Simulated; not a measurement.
Runs of the program on NbB2. Symmetry: P6/mmm, No. 191, hexagonal system. The conventional cell has a = 3.086 Å, b = 3.086 Å, c = 3.306 Å, α = 90.00°, β = 90.00°, γ = 120.00°. Around Nb (site symmetry 6/mmm) lie 12 B at 2.43 Å. Around B (site symmetry -6m2) lie 3 B at 1.78 Å.

| task | level | cell | k mesh | points for each segment of the path | mesh quality | gap on the mesh (eV) | pressure (GPa) | relaxed volume (Å³/atom) |
| --- | --- | --- | --- | --- | --- | --- | --- | --- |
| relaxation of cell and atoms | PBEsol+D3(BJ) | relaxed | 10 × 10 × 8 | - | not flagged | none | 0.0 | 8.88 |
| relaxation of cell and atoms | PBEsol+D4 | relaxed | 10 × 10 × 8 | - | not flagged | - | 0.0 | 8.97 |
| band structure | HSEsol | as given | 5 × 5 × 4 | 4 | coarse | none | -3.3 | - |
| band structure | HSE03 | as given | 5 × 5 × 4 | 4 | coarse | none | (a) | - |

Alike in all rows: potentials or basis built-in PAW; no spin polarisation; cutoff (eV) 420; smearing fermi-dirac 0.05 eV.

Question: Estimate the missing entries.

Answer: (a) 1.0.

Caveats: some runs use coarse meshes; the PAW data sets come from PBE, with cores solved anew for the run's functional, which leaves a small shift of forces and pressure; the plane-wave basis is chosen anew once the cell has moved, so the energies of steps on either side of that aren't comparable (some runs); the thresholds are loose for stress (some runs); pairwise dispersion overbinds metals, which lowers pressure and volume (some runs).

A k mesh can miss the band edges, and the runs leave out spin-orbit coupling on Nb.

A gap of «none» marks a metal or a gap under the smearing width.

Runs at the PBE level aren't shown here.

Wall-clock times with 3 atoms in the input: PBEsol+D4 cell relaxation, 4.2 s; PBEsol+D3(BJ) cell relaxation, 4.6 s; HSEsol band structure, 75 s; HSE03 band structure, 75 s. They ran on 2 threads of Intel Xeon Platinum 8259CL (Skylake/Cascade Lake) or Intel Xeon Platinum 8488C (Sapphire Rapids). Launch command: `dft run input.yaml --threads 2 --pin off --max-ram 5632MiB --backend cpu --events-out ev --progress --plain --runs-dir out`. Each time covers all that its run computed. The hosts were shared with other jobs. The program was a development build.
